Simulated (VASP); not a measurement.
# GaAs (Pmm2) in VASP: further runs

One crystal, GaAs, is run at these levels: PBEsol; tasks: single point.

All numbers are computed with VASP 6.6.1; they aren't measurements. Logs are shortened: lines on timing, memory, paths and dates and some standing lists are left out, and cuts for length are marked.

## 1. Starting point

Symmetry: Pmm2, No. 25, orthorhombic system. Conventional cell: a = 2.675 Å, b = 5.269 Å, c = 2.822 Å, α = 90.00°, β = 90.00°, γ = 90.00°. As (site symmetry mm2) has 4 As at 2.68 to 2.82 Å and 2 Ga at 2.82 Å as nearest neighbours. Ga (site symmetry mm2) has 4 Ga at 2.68 to 2.82 Å and 2 As at 2.82 Å as nearest neighbours.

Measurements of this composition are mostly on another form, of space group No. 216.

## 2. Single point, PBEsol

INCAR

```
SYSTEM = GaAs
PREC = Accurate ; ENCUT = 900
EDIFF = 1E-6 ; ISMEAR = 0
SIGMA = 0.05 ; LREAL = .FALSE.
LASPH = .TRUE. ; NELM = 100
ALGO = Normal ; ISIF = 2
LWAVE = .FALSE. ; LCHARG = .FALSE.
GGA = PS ; NBANDS = 16
ADDGRID = .FALSE.
```

KPOINTS

```
Automatic mesh
0
G
  9 5 8
  0 0 0
```

POSCAR

```
GaAs
1.0
    2.6750630000      0.0000000000      0.0000000000
    0.0000000000      5.2694780000      0.0000000000
    0.0000000000      0.0000000000      2.8221000000
As Ga
1 1
Direct
    0.0141310000      0.0026390000     -0.0361220000
   -0.0024510000      0.4976780000      0.6388620000
```

Potentials or basis: VASP PAW PBE potentials, release 64 (As, Ga_h).

Launch:

```sh
cat potpaw_PBE.64/As/POTCAR potpaw_PBE.64/Ga_h/POTCAR > POTCAR
mpirun -np 1 vasp_std > vasp.out
```

OUTCAR:

```text
SYSTEM = GaAs
   PREC = Accurate
   ENCUT = 900
   EDIFF = 1E-6
   ISMEAR = 0
   LREAL = .FALSE.
   LASPH = .TRUE.
   NELM = 100
   ISIF = 2
   GGA = PS

 Found    181 irreducible k-points:

 Following reciprocal coordinates:
            Coordinates               Weight
  0.000000  0.000000  0.000000      1.000000
  0.111111  0.000000  0.000000      2.000000
  0.222222  0.000000  0.000000      2.000000
  0.333333  0.000000  0.000000      2.000000
  0.444444  0.000000  0.000000      2.000000
  0.000000  0.200000  0.000000      2.000000
   k-points           NKPTS =    181   k-points in BZ     NKDIM =    181   number of bands    NBANDS=     16
   number of dos      NEDOS =    301   number of ions     NIONS =      2
   total plane-waves  NPLWV =  42336
   dimension x,y,z NGX =    28 NGY =   54 NGZ =   28
   dimension x,y,z NGXF=    56 NGYF=  108 NGZF=   56
   ions per type =               1   1
   NGX,Y,Z   is equivalent  to a cutoff of  17.40, 17.04, 16.49 a.u.
   NGXF,Y,Z  is equivalent  to a cutoff of  34.80, 34.07, 32.99 a.u.
 SYSTEM =  GaAs
   PREC   = accura    normal or accurate (medium, high low for compatibility)
   ISTART =      0    job   : 0-new  1-cont  2-samecut
   ICHARG =      2    charge: 1-file 2-atom 10-const
   ISPIN  =      1    spin polarized calculation?
   LNONCOLLINEAR =      F non collinear calculations
   LSORBIT =      F    spin-orbit coupling
   LASPH  =      T    aspherical Exc in radial PAW
   ENCUT  =  900.0 eV  66.15 Ry    8.13 a.u.   6.54 12.89  6.90*2*pi/ulx,y,z
   NELM   =    100;   NELMIN=  2; NELMDL= -5     # of ELM steps
   EDIFF  = 0.1E-05   stopping-criterion for ELM
   LREAL  =      F    real-space projection
   EDIFFG = 0.1E-04   stopping-criterion for IOM
   NSW    =      0    number of steps for IOM
   IBRION =     -1    ionic relax: 0-MD 1-quasi-New 2-CG
   NFREE  =      0    steps in history (QN), initial steepest desc. (CG)
   ISIF   =      2    stress and relaxation
   ISYM   =      2    0-nonsym 1-usesym 2-fastsym
   POTIM  = 0.5000    time-step for ionic-motion
   TEBEG  =    0.0;   TEEND  =   0.0 temperature during run
   PSTRESS=    0.0 pullay stress
   NELECT =      18.0000    total number of electrons
   NUPDOWN=      -1.0000    fix difference up-down
   EMIN   =  10.00;   EMAX   =-10.00  energy-range for DOS
   EFERMI =   0.00;   METHOD = LEGACY
   ISMEAR =     0;   SIGMA  =   0.05  broadening in eV -4-tet -1-fermi 0-gaus
   EFERMI_NEDOS =   21; number of points for ismear=-14 and -15
   IALGO  =     38    algorithm
   IMIX   =      4    mixing-type and parameters
     AMIX     =   0.40;   BMIX     =  1.00
     AMIX_MAG =   1.60;   BMIX_MAG =  1.00
  volume/ion in A,a.u.               =      19.89       134.23
  Fermi-wavevector in a.u.,A,eV,Ry     =   1.256824  2.375052 21.491839  1.579606
  Thomas-Fermi vector in A             =   2.390513
   LORBIT       =      0    0 simple, 1 ext, 2 COOP (PROOUT), +10 PAW based schemes
   GGA     = PS    functional components
   LHFCALC =     F    Hartree Fock is set to
   AEXX    =    0.0000 exact exchange contribution
   IVDW    =     0    specifies the selected vdW correction
   LEPSILON=     F    determine dielectric tensor
   LRPA    =     F    only Hartree local field effects (RPA)
 non-spin polarized calculation
 Gauss-broadening in eV      SIGMA  =   0.05
  energy-cutoff  :      900.00
  volume of cell :       39.78
 maximum number of plane-waves:      2460
 NGX is ok and might be reduce to    28
   NGX = 13   NGY = 25   NGZ = 13

 number of electron      18.0000001 magnetization

 Free energy of the ion-electron system (eV)
  ---------------------------------------------------
  ext. energy  EPLUGINS =         0.00000000
  ---------------------------------------------------
  free energy    TOTEN  =        -8.26686407 eV

  energy without entropy =       -8.26418058  energy(sigma->0) =       -8.26552232

 E-fermi :   5.8500     XC(G=0): -10.6520

 val. band max:        5.8326894572   @ k =   0.3333   0.0000   0.2500
 cond. band min:       5.8547327479   @ k =   0.3333  -0.4000  -0.1250
 fundamental gap:      0.0220432907
 Fermi energy:         5.8499522674

 k-point     1 :       0.0000    0.0000    0.0000
  band No.  band energies     occupation
      1      -9.0832      2.00000
      2      -8.9724      2.00000
      3      -8.7100      2.00000
      4      -8.6469      2.00000
      5      -8.5967      2.00000
      6      -7.7952      2.00000
[... 8 lines left out ...]
     15      17.6406      0.00000
     16      18.1392      0.00000

 k-point     2 :       0.1111    0.0000    0.0000
  band No.  band energies     occupation
      1      -9.0396      2.00000
      2      -8.9535      2.00000
      3      -8.7076      2.00000
      4      -8.6736      2.00000
      5      -8.6164      2.00000
      6      -7.5588      2.00000
[... 8 lines left out ...]
     15      18.0962      0.00000
     16      18.4165      0.00000

 k-point     3 :       0.2222    0.0000    0.0000
  band No.  band energies     occupation
      1      -8.9714      2.00000
      2      -8.8701      2.00000
      3      -8.7398      2.00000
      4      -8.7013      2.00000
      5      -8.6659      2.00000
      6      -6.8546      2.00000
[... 8 lines left out ...]
     15      18.0343      0.00000
     16      18.7857      0.00000

 k-point     4 :       0.3333    0.0000    0.0000
  band No.  band energies     occupation
      1      -8.9406      2.00000
      2      -8.8126      2.00000
      3      -8.7362      2.00000
      4      -8.7213      2.00000
      5      -8.6943      2.00000
      6      -5.7405      2.00000
[... 8 lines left out ...]
     15      19.1721      0.00000
     16      19.8054      0.00000

 k-point     5 :       0.4444    0.0000    0.0000
  band No.  band energies     occupation
      1      -8.9263      2.00000
      2      -8.8588      2.00000
      3      -8.7572      2.00000
      4      -8.6898      2.00000
      5      -8.6460      2.00000
      6      -4.5380      2.00000
[... 8 lines left out ...]
     15      20.1176      0.00000
     16      20.3467      0.00000

 k-point     6 :       0.0000    0.2000    0.0000
  band No.  band energies     occupation
      1      -9.0814      2.00000
      2      -8.9550      2.00000
      3      -8.7115      2.00000
      4      -8.6470      2.00000
      5      -8.5967      2.00000
      6      -7.7286      2.00000
[... 8 lines left out ...]
     15      17.2540      0.00000
     16      18.2982      0.00000

 [... further k-points ...]

------------------------ aborting loop because EDIFF is reached ----------------------------------------

  FORCE on cell =-STRESS in cart. coord.  units (eV):
  Direction    XX          YY          ZZ          XY          YZ          ZX
  --------------------------------------------------------------------------------------
  -------------------------------------------------------------------------------------
  Total       -0.8169824     -0.4945862     -1.1764918     -0.0016673     -0.0370897      0.0213005
  in kB      -32.9040450    -19.9195076    -47.3833171     -0.0671519     -1.4937921      0.8578786
  external PRESSURE =     -33.4022899 kB  Pullay stress =       0.0000000 kB

 VOLUME and BASIS-vectors are now :
 -----------------------------------------------------------------------------
  energy-cutoff  :      900.00
  volume of cell :       39.78
      direct lattice vectors                 reciprocal lattice vectors
     2.675063000  0.000000000  0.000000000     0.373822972  0.000000000  0.000000000
     0.000000000  5.269478000  0.000000000     0.000000000  0.189772118  0.000000000
     0.000000000  0.000000000  2.822100000     0.000000000  0.000000000  0.354346054

 POSITION                                       TOTAL-FORCE (eV/Angst)
 -----------------------------------------------------------------------------------
      0.03780      0.01391      2.72016        -0.014081     -0.056484     -0.086092
      2.66851      2.62250      1.80293         0.014081      0.056484      0.086092
 -----------------------------------------------------------------------------------
    total drift:                                0.000350      0.000290      0.000723

  FREE ENERGIE OF THE ION-ELECTRON SYSTEM (eV)
  ---------------------------------------------------
  free  energy   TOTEN  =        -8.2668640666 eV

  energy  without entropy=       -8.2641805751  energy(sigma->0) =       -8.26552232
```

Wall time 74 s (1 thread of Intel Xeon 6975P-C (Granite Rapids), shared host); peak memory 0.4 GiB.

These settings aren't checked as converged: the numbers below hold their error.

What came out:

```
Free energy            : -8.2669 eV
Pressure               : -3.3 GPa
Largest force          : 0.104 eV/Å
Band gap on the k mesh : none (metal or under the smearing width)
```

Caveat: the PAW data sets were made with another functional, which shifts forces and pressure a little.

## 3. Single point, PBEsol

INCAR, as its differences from that of step 2:

```diff
@@ -1,3 +1,3 @@
 SYSTEM = GaAs
-PREC = Accurate ; ENCUT = 900
+PREC = Accurate ; ENCUT = 700
 EDIFF = 1E-6 ; ISMEAR = 0
```

KPOINTS

```
Automatic mesh
0
G
  12 6 12
  0 0 0
```

POSCAR

```
GaAs
1.0
    2.6750630000      0.0000000000      0.0000000000
    0.0000000000      5.2694780000      0.0000000000
    0.0000000000      0.0000000000      2.8221000000
As Ga
1 1
Direct
    0.0000000000      0.0000000000      0.0006130000
    0.0000000000      0.5000000000      0.6493870000
```

Potentials or basis: VASP PAW PBE potentials, release 64 (As, Ga_h).

Launch:

```sh
cat potpaw_PBE.64/As/POTCAR potpaw_PBE.64/Ga_h/POTCAR > POTCAR
mpirun -np 1 vasp_std > vasp.out
```

It took 36 s on 1 thread of Intel Xeon 6975P-C (Granite Rapids), shared host; peak memory 0.32 GiB.

These settings aren't checked as converged: the numbers below hold their error.

Results:

```
Free energy            : -8.2936 eV
Pressure               : -3.5 GPa
Largest force          : 0.076 eV/Å
Band gap on the k mesh : none (metal or under the smearing width)
```

Caveat: the PAW data sets were made with another functional, which shifts forces and pressure a little.

## 4. For comparison

An earlier run on the cell as given: functional PBE; potentials or basis VASP PAW PBE potentials, release 64 (As, Ga_d); cutoff 520 eV; k mesh 10 × 5 × 9; occupations fermi-dirac, width 0.05 eV; no spin polarisation.

* Pressure: 0.1 GPa
* Largest force: 0.059 eV/Å
* Band gap on the k mesh: none (metal or under the smearing width)
